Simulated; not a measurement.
Zn2SeS (R3m) from a database structure, relaxed with r2SCAN in a PAW code. The symmetry is R3m (No. 160, trigonal); a = 3.908 Å, c = 19.162 Å in the conventional setting, 21.12 Å³ an atom. Zn has 1 S at 2.33 Å and 3 Se at 2.42 Å; Zn has 3 S at 2.37 Å and 1 Se at 2.45 Å; Se has 4 Zn at 2.42–2.45 Å; S has 4 Zn at 2.33–2.37 Å.

The axes x, y and z are those of this cell:
```
Zn Se S
1.0
     1.95392    1.12810    6.38727
    -1.95392    1.12810    6.38727
     0.00000   -2.25619    6.38727
Zn Se S
2 1 1
Direct
  0.00377 0.00377 0.00377
  0.49639 0.49639 0.49639
  0.62444 0.62444 0.62444
  0.12539 0.12539 0.12539
```

Unstrained: With PBE the gap is 1.485 eV and direct, at Γ. The r2SCAN gap is direct at Γ: 2.035 eV. HSE06 gives a direct gap of 2.618 eV at Γ. Meshes: PBE 8×8×8, r2SCAN 8×8×8, HSE06 6×6×6. Strains are changes of length per length. After each strain the atoms were relaxed again with r2SCAN within the symmetry that the strain leaves, so tilts or polar shifts that break it weren't tested; points keep the names that they have in the unstrained zone. Calculated for a static, non-magnetic cell.

**Question.** Estimate what uniaxial -4.21 % along z, other directions held does to the gap.

**Answer.** PBE: the gap goes from 1.485 to 1.659 eV (+0.174 eV); with r2SCAN the top three valence levels at Γ, grouped 2+1 from the top over 203 meV, become 1+2 over 58 meV. r2SCAN: the gap goes from 2.035 to 2.201 eV (+0.166 eV). The r2SCAN energy rises by 16.1 meV an atom.

Spin-orbit coupling is left out.

The splittings at Γ are without spin-orbit coupling, which regroups them where it is of like size or larger.

Wall time of the runs with 4 atoms in the input: PBE single point (2 runs), 5.3 to 9.1 s each; r2SCAN single point (2 runs), 13 to 22 s each; HSE06 single point, 3.5 min. They ran on 4 threads of Arm Neoverse N1 or Arm Neoverse V1. Launch command of the longest: `dft run input.yaml --threads 4 --pin off --max-ram 4608MiB --backend cpu --events-out ev --progress --plain --runs-dir out`. This isn't a like-for-like benchmark. The hosts were shared with other jobs. The program was a development build.
